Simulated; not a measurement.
# SrCuO2, space group P4/mmm: an SCF with some post-processing

Computed with an electronic-structure code, Python API.

At the Python prompt:
```pycon
>>> from pathlib import Path
>>> import dft
>>> import numpy as np
>>> import pandas as pd
>>> from pymatgen.core import Structure
>>> from scipy.ndimage import map_coordinates
>>> SIGMA = 0.01
>>> BETA = 0.2
>>> TOLERANCE = 1e-07
>>> srcuo2 = (
...     dft.Lattice.from_parameters(3.911703, 3.911703, 3.445826, alpha=90.0, beta=90.0, gamma=90.0)
...     .atom("Sr", (0.5, 0.5, 0.5))
...     .atom("Cu", (0.0, 0.0, 0.0))
...     .atom("O", (0.5, 0.0, 0.0))
...     .atom("O", (0.0, 0.5, 0.0))
... )
>>> len(srcuo2.resolved().sites)
4
>>> model = (
...     srcuo2.calculation()
...     .functional(dft.Functional.R2SCAN)
...     .basis(34 * dft.Ry, xc_grid=2)
...     .kpoints(4, shift=0.5)
...     .occupations(dft.OccupationsMethod.FERMI_DIRAC, width=SIGMA)
...     .mixing("msr1", beta=BETA)
...     .scf(tolerance=TOLERANCE)
...     .compute(density=True, potential=True, output_files={"volumetric_format": ["xsf", "npy"]}, bader_charges=True, band_table=True, density_of_states={"energy_step": 0.05, "projected": True}, electric_field_gradient=True)
... )
>>> res = model.run(threads=1, pin="off")
DeckWarning: basis.ecutwfc = 462.593566181796 eV is below the records' recommended 500 eV, and the density's cutoff is lower with it unless basis.ecutrho_ratio is high enough to keep the records' density cutoff: compare with a run at a higher cutoff
DeckWarning: Sr: output.efg is read without spin–orbit coupling, which moves field gradients at and beside such atoms by some per cent and up to a factor of two; PAW files take it under magnetization.noncollinear and magnetization.spin_orbit
>>> summary = res.report
>>> {key: value for key, value in summary.items() if isinstance(value, (int, float)) and "ev" in key}
{'gap_by_band_count_ev': -2.4041031304007046, 'fermi_energy_ev': 10.11789839626914, 'harris_foulkes_ev': -11325.902588264264, 'free_energy_ev': -11325.902588258936, 'internal_energy_ev': -11325.902567306119, 'lagrangian_ev': -11325.902588258936, 'energy_sigma0_ev': -11325.902577782528, 'lagrangian_sigma0_ev': -11325.902577782528, 'lagrangian_above_aufbau_ev': -2.2269739611993584e-06, 'entropy_ts_ev': 2.0952816329657828e-05, 'loop_fermi_energy_ev': 10.11789839626914, 'occupations_fermi_energy_ev': 10.117898396269451}
>>> res.lattice.cell_ang
array([[3.91170300e+00, 0.00000000e+00, 0.00000000e+00],
       [2.39522728e-16, 3.91170300e+00, 0.00000000e+00],
       [2.10995989e-16, 2.10995989e-16, 3.44582600e+00]])
>>> summary["published_state_doubts"]
[]
>>> print("%-22s %14.5f eV" % ("F = E - TS", summary["free_energy_ev"]))
F = E - TS               -11325.90259 eV
>>> print("%-22s %14.5f eV" % ("E", summary["internal_energy_ev"]))
E                        -11325.90257 eV
>>> print("%-22s %14.5f eV" % ("Harris-Foulkes", summary["harris_foulkes_ev"]))
Harris-Foulkes           -11325.90259 eV
>>> print("%-22s %14.5f eV" % ("Fermi level", summary["fermi_energy_ev"]))
Fermi level                  10.11790 eV
>>> final = Structure(res.lattice.cell_ang, [s.symbol for s in res.lattice.sites], [s.position_frac for s in res.lattice.sites])
>>> # the grid holds the pseudo-density, which differs from the true one inside the cores
>>> rho = res.density()
>>> total = sum(channel.density_e_per_ang3 for channel in rho.channels[:2])
>>> grid_cell = np.asarray(rho.fft_grid_basis) @ res.lattice.cell_ang
>>> partner = min(final.get_neighbors(final[0], 5.0), key=lambda n: n.nn_distance)
>>> line = np.linspace(final[0].coords, partner.coords, 13)
>>> points = (line @ np.linalg.inv(grid_cell)) * rho.dims
>>> values = map_coordinates(total, points.T, order=3, mode="grid-wrap")
>>> print(f"from {final[0].specie} to {partner.specie}, {partner.nn_distance:.3f} A")
from Sr to O, 2.606 A
>>> for t, value in zip(np.linspace(0, partner.nn_distance, 13), values):
...     print(f"{t:7.3f} A  {value:9.4f} e/A^3")
...
  0.000 A     0.9966 e/A^3
  0.217 A     1.8491 e/A^3
  0.434 A     2.7462 e/A^3
  0.652 A     2.1440 e/A^3
  0.869 A     1.0319 e/A^3
  1.086 A     0.3938 e/A^3
  1.303 A     0.2058 e/A^3
  1.520 A     0.2662 e/A^3
  1.738 A     0.5905 e/A^3
  1.955 A     1.5612 e/A^3
  2.172 A     4.1224 e/A^3
  2.389 A     6.8729 e/A^3
  2.606 A     7.5616 e/A^3
>>> folder = Path(res.write_results("volumes"))
>>> print(sorted(path.name for path in folder.iterdir()))
['bader_charges.tsv', 'dos.tsv', 'fields.json', 'pdos.tsv', 'rho.npy', 'rho.xsf', 'rho_z.tsv', 'v_es.npy', 'v_es.xsf', 'v_tot.npy', 'v_tot.xsf', 'v_z.tsv']
>>> head = (folder / "rho.xsf").read_text().split("BEGIN_BLOCK")[0]
>>> print(head)
CRYSTAL
PRIMVEC
    3.911703    0.000000    0.000000
    0.000000    3.911703    0.000000
    0.000000    0.000000    3.445826
PRIMCOORD
    4    1
   38    1.955852    1.955852    1.722913
   29    0.000000    0.000000    0.000000
    8    1.955852    0.000000    0.000000
    8    0.000000    1.955852    0.000000
>>> basins = res.bader_charges()
>>> frame = pd.DataFrame([(a.symbol, a.partial_charge_e, a.basin.volume_ang3) for a in basins.atoms], columns=["atom", "charge (e)", "volume (A^3)"])
>>> frame.round(3)
  atom  charge (e)  volume (A^3)
0   Sr       1.580        15.396
1   Cu       0.948        12.149
2    O      -1.264        12.590
3    O      -1.264        12.590
>>> print("sum of charges", round(frame["charge (e)"].sum(), 4), " sum of volumes", round(frame["volume (A^3)"].sum(), 3))
sum of charges -0.0  sum of volumes 52.726
>>> # the band energy is the weighted sum of filled levels
>>> eps, occ = np.array(summary["eigenvalues_ev"]), np.array(summary["occupations"])
>>> wk = np.tile(summary["kweights"], len(eps) // len(summary["kweights"]))
>>> print(f"sum of w f eps = {wk @ (eps * occ).sum(axis=1):.4f} eV, reported band energy {summary['components']['e_band']:.4f} eV")
sum of w f eps = -547.0737 eV, reported band energy -547.0737 eV
>>> # d-band centre and width over a window about the Fermi level
>>> dos = res.density_of_states()
>>> energy = np.asarray(dos.energies_ev) - dos.fermi_ev
>>> window = (energy > -10) & (energy < 4)
>>> for index, site in enumerate(res.projected_density_of_states().sites):
...     for shell in site.shells:
...         if shell.l == 2:
...             g = sum(np.sum(part.g_bin_mean_per_ev, axis=0) for part in shell.curves)[window]
...             if g.sum() > 1e-6:
...                 centre = (g * energy[window]).sum() / g.sum()
...                 width = np.sqrt((g * (energy[window] - centre) ** 2).sum() / g.sum())
...                 print(f"site {index} {site.species} {shell.label}: centre {centre:.3f} eV, rms width {width:.3f} eV")
...
site 1 Cu 3D: centre -2.584 eV, rms width 1.523 eV
>>> for row in summary["efg"]:
...     print({k: round(v, 4) if isinstance(v, float) else v for k, v in row.items() if not isinstance(v, (list, dict))})
...
{'site': 1, 'element': 'Sr', 'v_zz_1e21_v_m2': -5.8257, 'eta': 0.0, 'by_run_symmetry': 'allowed', 'electrostatic_potential_v': -5512.3463}
{'site': 2, 'element': 'Cu', 'v_zz_1e21_v_m2': 0.9902, 'eta': 0.0, 'by_run_symmetry': 'allowed', 'electrostatic_potential_v': -3757.0135}
{'site': 3, 'element': 'O', 'v_zz_1e21_v_m2': 13.7074, 'eta': 0.4413, 'by_run_symmetry': 'allowed', 'electrostatic_potential_v': -626.0841}
{'site': 4, 'element': 'O', 'v_zz_1e21_v_m2': 13.7074, 'eta': 0.4413, 'by_run_symmetry': 'allowed', 'electrostatic_potential_v': -626.0841}
```

Caveats:
- The settings weren't tested for convergence.
- The cutoff lies under the one recommended for these potentials.
- The cell holds an odd number of electrons and is run without spin, so a magnetic state may lie lower.
- For a metal this k-point mesh is coarse: on a finer one energies can move by several to tens of meV an atom and pressures by half a GPa or more, differences at one mesh by less.
- An absolute Fermi energy rests on an arbitrary zero of the periodic potential and has no direct meaning.
- Projections exist only for the shells that the potentials hold, some of them semicore, and samples at single energies can miss narrow peaks.
- Bader volumes count only the part of each basin above a small density, so their sum can fall short of the cell.
- The empty d shell of the heavier alkali and alkaline-earth atoms, which makes much of a conduction band, may have no channel.
- A gap by band count of zero or less means overlapping bands, a metal, and at an odd count of electrons it is no gap at all.
- Without a Hubbard U or exact exchange, semilocal functionals often make such 3d compounds metallic or too weakly gapped.
- The fields are valence quantities on the plane-wave grid; their values near the nuclei depend on the potentials.
- This cell is a computed structure, which may not be the phase found in nature.
- Levels are Kohn-Sham eigenvalues on this mesh, without spin-orbit coupling.
- Warnings are shown shortened and without file and line.
- The computed bands are complete only to about 7.6 eV above the Fermi level; beyond that the density of states is undercounted.
- A band centre counts only the states inside the window taken.
- Timing: 24 s on 1 thread of Intel(R) Xeon(R) Platinum 8488C (Sapphire Rapids), on a shared host, peak memory 0.52 GiB.

(Lines on the test bed's own set-up are left out of the output.)
